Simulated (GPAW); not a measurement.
Here is a GPAW 26.7.0 calculation.

The input run.py:

```python
from ase.calculators.mixing import SumCalculator
from ase.filters import FrechetCellFilter
from ase.io import read, write
from ase.optimize import BFGS
from dftd4.ase import DFTD4
from gpaw import GPAW, PW

atoms = read('Sn.xyz')

calc = GPAW(mode=PW(600),
            xc='PBE',
            kpts={'size': (10, 10, 10), 'gamma': True},
            occupations={'name': 'fermi-dirac', 'width': 0.05},
            nbands=14,
            convergence={'density': 1e-05, 'forces': 0.0001},
            maxiter=150,
            txt='gpaw.txt')
atoms.calc = SumCalculator([calc, DFTD4(method='pbe')])
opt = BFGS(FrechetCellFilter(atoms), trajectory='relax.traj', logfile='-')
done = opt.run(fmax=0.02, steps=60)
calc.write('gs.gpw')
write('result.traj', atoms)
print('Converged:', done)
print('Cell:', atoms.cell.cellpar().round(4))
print('Volume:', round(atoms.get_volume(), 4))
print(atoms.get_scaled_positions().round(5))
```

The input Sn.xyz:

```xyz
1
Lattice="-1.8946518192 1.8946518192 1.8946518192 1.8946518192 -1.8946518192 1.8946518192 1.8946518192 1.8946518192 -1.8946518192" Properties=species:S:1:pos:R:3 pbc="T T T"
Sn     0.0000000000      0.0000000000      0.0000000000
```

Potentials or basis: GPAW PAW data sets (gpaw-data 1.2.1), pw.

The run is started by

```console
$ OMP_NUM_THREADS=1 python run.py
```

Question: What does it give for the relaxed cell?

Answer: a = 3.234 Å, b = 3.234 Å, c = 3.234 Å, α = 109.47°, β = 109.47°, γ = 109.47°.

Question: What does it give for the dispersion energy per atom?

Answer: -0.439 eV.

Final structure:
```xyz
1
Lattice="-1.8673 1.8673 1.8673 1.8673 -1.8673 1.8673 1.8673 1.8673 -1.8673" Properties=species:S:1:pos:R:3 pbc="T T T"
Sn    0.0000    0.0000    0.0000
```

Caveat: the real-space grid changes only in steps as the cell moves.

Run time: the PBE+D4 cell relaxation behind this needed 43 s on one thread of Arm Neoverse N1. The host was shared with other jobs, which can slow a run.
